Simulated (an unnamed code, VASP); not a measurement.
**Two plane-wave programs on GaAs**

```
As Ga
1.0
     4.02004    0.00000    0.00000
    -2.01002    3.48146    0.00000
     0.00000    0.00000    6.62973
As Ga
2 2
Direct
  0.66667 0.33333 0.87402
  0.33333 0.66667 0.37402
  0.66667 0.33333 0.49998
  0.33333 0.66667 0.99998
```

Measurements of this composition are mostly on another form, of space group No. 216.

Alike in both runs: task single point; functional PBE; dispersion D4; k mesh 8 × 8 × 4; occupations fermi-dirac, width 0.05 eV; no spin polarisation.

|  | VASP | unnamed code |
| --- | --- | --- |
| version | VASP 6.6.1 | unnamed code |
| potentials or method | VASP PAW PBE potentials, release 64 (As, Ga_d) | unnamed-code PAW |
| plane-wave cutoff (eV) | 520 | 420 |
| valence electrons in the cell | 36 | 56 |

The unnamed code gave:

```
gap on the k mesh at the Fermi level (eV) : 0.32
least direct gap on the mesh (eV)         : 0.32
pressure (GPa)                            : -1.5
rms of the force components (eV/Å)        : 0.007
dispersion energy (meV/atom)              : -407.8
```

Problem. Which values does VASP return?

Solution. gap on the k mesh at the Fermi level (eV): 0.33; least direct gap on the mesh (eV): 0.33; pressure (GPa): -1.3; rms of the force components (eV/Å): 0.009; dispersion energy (meV/atom): -407.7.

Atom by atom the forces differ by 0.001 eV/Å (rms over components). The two sets of potentials don't hold the same shells in valence.

How long it took:

|  | VASP | unnamed code |
| --- | --- | --- |
| wall time | not given | 3.6 s |
| run on | 1 core | 2 threads |
| processor | Intel Xeon Platinum 8559C (Emerald Rapids) | AMD EPYC 7R43 (Zen 3) |
| launch command | `mpirun -np 1 vasp_std > vasp.out` | `dft run input.yaml --threads 2 --pin off --max-ram 5120MiB --backend cpu --events-out ev --progress --plain --runs-dir out` |

Each run was timed once on a shared host, so it is rough. A time includes anything else that the run computed. The unnamed code was a development build.
